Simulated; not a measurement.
# CdS (Greenockite): core levels

Where do the core levels of CdS (Greenockite) lie? The cell is a COD entry. Planned: a relaxation, then the dielectric response, then core holes.

Computed with an electronic-structure code (DFT, PBE, plane-wave PAW, default files, scalar-relativistic, unless a step's input says otherwise).

**Measured values to compare with.**

“Isotope dependence of band-gap energy”, 2008, arxiv:0807.2152 quotes, for a bulk crystal of CdS: band gap 2.5809 ± 0.0002 eV.

A printed reference work, monograph reports, for a bulk crystal of CdS at 300 K: high-frequency dielectric constant 5.23.

The results are compared with them further down.

### Step 1. The structure to begin with

It takes space group P6_3mc (No. 186, hexagonal). The conventional cell has a = 4.150 Å, b = 4.150 Å, c = 6.737 Å, α = 90.00°, β = 90.00°, γ = 120.00°. Cd (site symmetry 3m) is surrounded by 4 S at 2.53 to 2.54 Å. Around S (site symmetry 3m) lie 4 Cd at 2.53 to 2.54 Å.

As a file:

```
Cd S
1.0
     4.15000    0.00000    0.00000
    -2.07500    3.59401    0.00000
     0.00000    0.00000    6.73700
Cd S
2 2
Cartesian
  0.0000 2.3960 0.0000
  2.0750 1.1980 3.3685
  0.0000 2.3960 2.5264
  2.0750 1.1980 5.8949
```

### Step 2. Relaxation of the positions

The input, input.yaml:

```yaml
crystal:
  lattice:
    - [4.15, 0.0, 0.0]
    - [-2.075, 3.5940054257, 0.0]
    - [0.0, 0.0, 6.737]
  atoms:
    - { symbol: Cd, position: [0.3333333333, 0.6666666667, 0.0] }
    - { symbol: Cd, position: [0.6666666667, 0.3333333333, 0.5] }
    - { symbol: S, position: [0.3333333333, 0.6666666667, 0.375] }
    - { symbol: S, position: [0.6666666667, 0.3333333333, 0.875] }
kpoints:
  mp_grid: { grid: [8, 8, 4] }
scf:
  occupations: { method: fermi_dirac, width: 0.02 }
hamiltonian:
  xc: pbe
  pseudopotentials: { kind: paw }
output:
  forces: true
  stress: true
  populations: true
  efg: { quadrupole_moments_barn: { S: -0.0694 }, contact_densities: true }
relax:
  f_tol: 0.02
  max_steps: 60
```

Launch:

```bash
$ dft run input.yaml --threads 1 --pin off --max-ram 3072MiB --backend cpu --events-out ev --progress --plain --runs-dir out
```

Log:

```text
Warning: output.stress: scf.convergence.dr2_threshold = 1e-7 eV (the SCF's general default) is looser than the 4e-10 eV advised for a printed stress (1e-10 eV for each atom of the cell: 4). What an SCF threshold leaves in a stress goes as its square root, and in the free energy as the threshold itself, and one threshold admits the most on a small cell: of the crystals measured, under no hybrid functional and no lock of the moments, on runs that ended without the residual-converged pass, on stresses that held no estimate of that error, the worst erred by over 100 MPa in a component at 1e-7 eV an atom and by under 5 at 1e-10. Every solve of this run answers to scf.convergence.dr2_threshold, and the tensor of one is reported: a single SCF on the reported geometry and on this run's grids (its basis.xc_grid and basis.ecutrho_ratio typed), with scf.convergence.dr2_threshold at 4e-10 eV or tighter, prints it and tightens no other solve. Else set scf.convergence.dr2_threshold to 4e-10 eV or tighter. The threshold is an SCF's pass mark: one that does not reach it within its budget of iterations ends unconverged, or closes short of it on a stop that the run arms, and scf.convergence.dr2_threshold's page says what that costs each kind of run
Warning: RAYON_NUM_THREADS=1 ignored (pool sized by the plan → 1); use --threads N
Cd: output.efg is read without spin–orbit coupling, which moves field gradients at and beside such atoms by some per cent and up to a factor of two; PAW files take it under magnetization.noncollinear and magnetization.spin_orbit
Engine: dft, aarch64-unknown-linux-gnu
Pseudopotentials: kind: paw
Pseudopotential: Cd, paw, valence charge 20, recommended cutoff 420 eV (normal), Cd.paw
Pseudopotential: S, paw, valence charge 6, recommended cutoff 420 eV (normal), S.paw
Functional definition: PBE
  parameter kappa = 0.804
  parameter beta = 0.06672455060314922
  exchange = pbe_x(kappa = kappa, mu = beta*pi^2/3)
  correlation = pbe_c(beta = beta)
Crystal: 4 atoms, lattice volume = 100.483 Å³
Basis set: ecut = 420 eV, 1973 PW (Γ), exchange–correlation on 60×60×96 points (8 copies of the dense FFT grid, shifted against one another)
Bands: 32, of which v1, the nominal top of the filled ones, is band 26 counted from 1 (25 counted from 0)
Symmetry: 12 space group operations
Space group: P63mc (ITA 186), of the structure as read, at distance tolerance 4.6e-5 Å
k-points: 30 of 256 (time reversal used)
Non-local potential: Cd, projectors of the file, l = 0: 3, l = 1: 2, l = 2: 2, l = 3: 1
Non-local potential: S, projectors of the file, l = 0: 2, l = 1: 2, l = 2: 2
PAW form: soft (Blöchl's): semilocal exchange-correlation on the pseudo side does not see the compensation charge
PAW one-centre angular grid: Cd, 590 points (default); XC on 64 Gauss nodes
PAW one-centre angular grid: S, 110 points (default); XC on 64 Gauss nodes
Initial density: superposition of atomic densities (neutral atoms: chi_scale 0, normalization atom), corrected by the library's trained network
Initial wavefunctions: pseudopotential atomic-orbital guess
Functional: x = pbe(κ = 0.804, μ = 0.2195149727645171), c = pbe(β = 0.06672455060314922)
SCF iter   1: F=—  HF=-18315.636579 eV  |F-HF|=—  |Δ(HF+E_count)|=         —  Δρ=6.18e-4  dr2=4.71e-4  ethr=1.77e-3  ⟨swp⟩=6.4  Hψ=3994  notcnv=0
preconditioner: auto → Resta (q_TF=auto, 2.445 Å⁻¹)  ε∞=4.7  [insulator: Δε(μ)=1.190 eV  Ē_g=11.629 eV  σ=0.020 eV  W_gap=1.00  n_scr=22 (ndim 8)  ℏωp=22.2 eV  f_vac=0.131  D(μ)=0.00/eV (n_scr^D=0)  ε∞_Penn≈4.7]
SCF iter   2: F=—  HF=-18315.638200 eV  |F-HF|=—  |Δ(HF+E_count)|=   1.62e-3  Δρ=3.12e-4  dr2=1.19e-4  ethr=9.06e-7  ⟨swp⟩=2.7  Hψ=2087  notcnv=0  defer=9
SCF iter   3: F=—  HF=-18315.638264 eV  |F-HF|=—  |Δ(HF+E_count)|=   6.33e-5  Δρ=1.10e-4  dr2=9.99e-6  ethr=2.28e-7  ⟨swp⟩=2.0  Hψ=1449  notcnv=0  defer=9
iter 4 did not close the SCF: its close was put off for the readings that it lacked (scf_convergence_deferred on its scf_iter line)
SCF iter   4: F=-18315.638287 eV  HF=-18315.638283 eV  |F-HF|=3.41e-6  |Δ(HF+E_count)|=   1.95e-5  Δρ=4.57e-5  dr2=1.99e-6  ethr=1.92e-8  ⟨swp⟩=2.3  Hψ=1429  notcnv=0  defer=9
iter 5 did not close the SCF: its close was put off for the readings that it lacked (scf_convergence_deferred on its scf_iter line)
SCF iter   5: F=-18315.638287 eV  HF=-18315.638287 eV  |F-HF|=1.75e-7  |Δ(HF+E_count)|=   3.79e-6  Δρ=9.87e-6  dr2=1.30e-7  ethr=3.82e-9  ⟨swp⟩=2.0  Hψ=1450  notcnv=0  defer=9
SCF iter   6: F=-18315.638287 eV  HF=-18315.638287 eV  |F-HF|=1.30e-8  |Δ(HF+E_count)|=   1.97e-7  Δρ=3.43e-6  dr2=1.73e-8  ethr=2.50e-10  ⟨swp⟩=1.0  Hψ=2530  notcnv=0
SCF 1 converged in 6 iterations: F = -18315.638287 eV  dr2 = 1.73e-8
relax step   1: F+E_penalty+E_count = -18315.63828715 eV  Δ(F+E_penalty+E_count) = +0.000e0 eV  max|allowed force component| = 6.807e-2 eV/Å  Δτ_max = 0.0000 Å  (6 SCF iters, dr2 threshold 1.00e-5 eV, accepted)
Initial density: handed on by an earlier stage of this run
Initial wavefunctions: those handed on with the density
iter 1 solved again at ethr=1.02e-7 eV; its pass at ethr=3.10e-3 eV (dr2=5.29e-5 eV) is discarded
SCF iter   1: F=—  HF=-18315.639038 eV  |F-HF|=—  |Δ(HF+E_count)|=         —  Δρ=3.24e-4  dr2=6.13e-5  ethr=1.02e-7  ⟨swp⟩=2.6  Hψ=3311  notcnv=0  defer=50
preconditioner: auto → Resta (q_TF=auto, 2.445 Å⁻¹)  ε∞=4.7  [insulator: Δε(μ)=1.198 eV  Ē_g=11.621 eV  σ=0.020 eV  W_gap=1.00  n_scr=22 (ndim 8)  ℏωp=22.2 eV  f_vac=0.129  D(μ)=0.00/eV (n_scr^D=0)  ε∞_Penn≈4.7]
SCF iter   2: F=—  HF=-18315.639080 eV  |F-HF|=—  |Δ(HF+E_count)|=   4.15e-5  Δρ=1.67e-4  dr2=1.51e-5  ethr=1.02e-7  ⟨swp⟩=2.3  Hψ=1244  notcnv=0  defer=50
SCF iter   3: F=—  HF=-18315.639078 eV  |F-HF|=—  |Δ(HF+E_count)|=   1.67e-6  Δρ=2.62e-5  dr2=7.95e-7  ethr=2.90e-8  ⟨swp⟩=2.1  Hψ=1281  notcnv=0  defer=50
SCF iter   4: F=-18315.639078 eV  HF=-18315.639078 eV  |F-HF|=3.33e-8  |Δ(HF+E_count)|=   1.91e-7  Δρ=5.65e-6  dr2=4.15e-8  ethr=1.92e-10  ⟨swp⟩=4.2  Hψ=3182  notcnv=0
SCF 2 converged in 4 iterations: F = -18315.639078 eV  dr2 = 4.15e-8
relax step   2: F+E_penalty+E_count = -18315.63907818 eV  Δ(F+E_penalty+E_count) = -7.910e-4 eV  max|allowed force component| = 2.691e-2 eV/Å  Δτ_max = 0.0042 Å  (4 SCF iters, accepted)
SCF iter   1: F=—  HF=-18315.639162 eV  |F-HF|=—  |Δ(HF+E_count)|=         —  Δρ=2.13e-4  dr2=2.69e-5  ethr=5.15e-7  ⟨swp⟩=3.3  Hψ=2240  notcnv=0  defer=50
preconditioner: auto → Resta (q_TF=auto, 2.445 Å⁻¹)  ε∞=4.7  [insulator: Δε(μ)=1.200 eV  Ē_g=11.621 eV  σ=0.020 eV  W_gap=1.00  n_scr=22 (ndim 8)  ℏωp=22.2 eV  f_vac=0.129  D(μ)=0.00/eV (n_scr^D=0)  ε∞_Penn≈4.7]
SCF iter   2: F=—  HF=-18315.639230 eV  |F-HF|=—  |Δ(HF+E_count)|=   6.78e-5  Δρ=1.11e-4  dr2=7.06e-6  ethr=5.17e-8  ⟨swp⟩=2.1  Hψ=1632  notcnv=0  defer=50
SCF iter   3: F=—  HF=-18315.639230 eV  |F-HF|=—  |Δ(HF+E_count)|=   5.40e-7  Δρ=1.75e-5  dr2=3.80e-7  ethr=1.36e-8  ⟨swp⟩=2.1  Hψ=1306  notcnv=0  defer=50
SCF iter   4: F=-18315.639230 eV  HF=-18315.639230 eV  |F-HF|=1.92e-8  |Δ(HF+E_count)|=   1.31e-7  Δρ=4.15e-6  dr2=1.92e-8  ethr=1.92e-10  ⟨swp⟩=4.0  Hψ=3137  notcnv=0
SCF 3 converged in 4 iterations: F = -18315.639230 eV  dr2 = 1.92e-8
relax step   3: F+E_penalty+E_count = -18315.63922975 eV  Δ(F+E_penalty+E_count) = -1.516e-4 eV  max|allowed force component| = 6.350e-4 eV/Å  Δτ_max = 0.0028 Å  (4 SCF iters, accepted)
NSCF: frozen V_eff on 30 k-points
the band table was solved once a step of the walk had ended and its energy, with any forces and stress, was formed, with the checks that follow a solve (4313 applications of the Hamiltonian). They found nothing against the state; the energy, forces and stress were not computed again (output.eigenvalues in the input reference)
SCF converged after 4 iterations
Free energy (F): -18315.639230 eV
Harris-Foulkes:  -18315.639230 eV  (|F-HF|=1.92e-8)
Internal energy: -18315.639230 eV  (E = F + TS)
E sigma→0 (E₀):  -18315.639230 eV
Fermi energy:    7.337060 eV
--- Per-component energies (eV) ---
  E_band       = -1020.658097
  E_kinetic    = 1223.472042
  E_local      = -8071.899099  (includes V_loc(G=0)·N_el)
  E_nonlocal   = 124.359782
  E_hartree    = 3706.096156
  E_xc         = -547.678916
  E_vxc        = -618.074251  (∫ρ·V_xc dr)
  E_paw        = -9367.645467  (= ΣΔE_a)
  E_vpaw       = -1090.708928  (= ΣTr[D̂ρ^β])
  E_aug_tail   = 0.000032  (compensation charges beyond the density's cutoff)
  E_ewald      = -5382.343759
  E_smearing   = -0.000000  (= −TS)
  E_closure    = -0.000000  (closes the sum)
  Σ components = -18315.639230   (vs F -18315.639230, Δ=0.00e0)
--- Forces (eV/Å), atoms counted from 1 ---
  atom   1  Cd     0.00000000     0.00000000    -0.00063844
  atom   2  Cd     0.00000000    -0.00000000    -0.00063844
  atom   3  S     -0.00000000     0.00000000     0.00063153
  atom   4  S     -0.00000000    -0.00000000     0.00063153
  max |Σ_I F_I| component: 1.38e-5 eV/Å
--- Stress (GPa, compression-positive) ---
        2.026302      -0.000000      -0.000000
        0.000000       2.026302      -0.000000
       -0.000000       0.000000       2.152336
  P = ⅓ Tr σ = 2.0683 GPa (20.683 kbar)
--- PAW observables at the nuclei: V_zz in 10²¹ V/m², potentials from the cell's mean, atoms counted from 1 ---
  atom   1  Cd V_zz =    +0.287024   η = 0.0000   by run symmetry: allowed
            electrostatic potential = -7703.995934 V   contact ρ = 1035901.242705 e/Å³
  atom   2  Cd V_zz =    +0.287024   η = 0.0000   by run symmetry: allowed
            electrostatic potential = -7703.995934 V   contact ρ = 1035901.242705 e/Å³
  atom   3  S  V_zz =    -0.070673   η = 0.0000   by run symmetry: allowed   C_q = +0.1186 MHz
            electrostatic potential = -1633.476611 V   contact ρ = 19766.507469 e/Å³
  atom   4  S  V_zz =    -0.070673   η = 0.0000   by run symmetry: allowed   C_q = +0.1186 MHz
            electrostatic potential = -1633.476611 V   contact ρ = 19766.507469 e/Å³
--- Band table (eV; the first three rows and the last of 30) ---
  k-point 0: bands = ["-94.5372", "-94.5372", "-55.6101", "-55.6100", "-55.6100", "-55.6099", "-55.6099", "-55.6095", "-5.5607", "-5.1370", "-0.9233", "-0.9186", "-0.9186", "-0.8364", "-0.8364", "-0.5133", "-0.5133", "-0.4236", "-0.4236", "-0.0860", "2.4335", "5.9854", "5.9854", "6.6921", "6.7291", "6.7291", "7.9293", "9.5010", "13.1894", "13.1894", "13.5142", "14.2771"]
  k-point 1: bands = ["-94.5372", "-94.5372", "-55.6100", "-55.6099", "-55.6099", "-55.6099", "-55.6099", "-55.6096", "-5.4971", "-5.1966", "-0.9098", "-0.9098", "-0.8776", "-0.8518", "-0.8518", "-0.4973", "-0.4973", "-0.4338", "-0.4338", "-0.3473", "3.0339", "5.7078", "6.0882", "6.0882", "6.6135", "6.6135", "8.8104", "9.5770", "13.0253", "13.2574", "13.2574", "13.7926"]
  k-point 2: bands = ["-94.5372", "-94.5372", "-55.6099", "-55.6099", "-55.6099", "-55.6099", "-55.6098", "-55.6098", "-5.3449", "-5.3449", "-0.8841", "-0.8841", "-0.8841", "-0.8841", "-0.6990", "-0.6990", "-0.4627", "-0.4627", "-0.4627", "-0.4627", "4.3010", "4.3010", "6.3445", "6.3445", "6.3445", "6.3445", "9.5640", "9.5640", "12.8911", "12.8911", "13.5322", "13.5322"]
  k-point 29: bands = ["-94.5372", "-94.5372", "-55.6103", "-55.6103", "-55.6102", "-55.6102", "-55.6097", "-55.6097", "-5.0455", "-5.0455", "-0.7474", "-0.7474", "-0.7198", "-0.7198", "-0.5256", "-0.5256", "-0.4755", "-0.4755", "0.0365", "0.0365", "2.7548", "2.7548", "4.4708", "4.4708", "5.6258", "5.6258", "11.0326", "11.0326", "12.7315", "12.7315", "13.2935", "13.2935"]
--- Relaxed structure (3 steps of the walk, 3 accepted, 0 SCFs on fresh bases) ---
  F+E_penalty+E_count = -18315.63922975 eV   max|allowed force component| = 6.350e-4 eV/Å
  atoms:
    - { symbol: Cd, position: [0.3333333333333333, 0.6666666666666666, -0.001029147904504359] }
    - { symbol: Cd, position: [0.6666666666666666, 0.3333333333333333, 0.49897085209549563] }
    - { symbol: S, position: [0.3333333333333333, 0.6666666666666666, 0.3760291479045043] }
    - { symbol: S, position: [0.6666666666666666, 0.3333333333333333, 0.8760291479045043] }
--- Löwdin populations: 4 sites ---
  site symbol       q [e]
     0     Cd     18.7276
     1     Cd     18.7276
     2      S      7.0803
     3      S      7.0803
  spilling = 0.007387 (of n_electrons = 52.000000)
```

It took 20 s on 1 thread of Arm Neoverse V1, shared host; peak memory 0.41 GiB.

Step by step:

```
step  energy change (eV)  largest force component (eV/Å)
   1              0.0000                           0.068
   2             -0.0008                           0.027
   3             -0.0009                           0.001
```

Largest displacement: 0.007 Å (atom 3 and its like, S); mean 0.007 Å.

State: gap on the mesh 1.20 eV, largest force 0.001 eV/Å, pressure 2.1 GPa.

The printed gradients, by site:

```tsv
site	atoms	first shell	V_zz (10²¹ V/m²)	η	C_Q (MHz)
Cd	1, 2	4 S at 2.54 Å	0.29	0.00	–
S	3, 4	4 Cd at 2.54 Å	-0.071	0.00	0.119 (³³S)
```

Conventions: |V_zz| ≥ |V_yy| ≥ |V_xx|, η = (V_xx − V_yy)/V_zz, C_Q = eQV_zz/h. Nuclear quadrupole moments: year-2017 set (Pyykkö). A dash under C_Q marks elements without a common quadrupolar isotope.

Direction of the V_zz axis (Cartesian unit vector):

```csv
site,atom,x,y,z
Cd,1,0.00,0.00,1.00
S,3,0.00,0.00,1.00
```

(Part 1 of 2 ends here.)
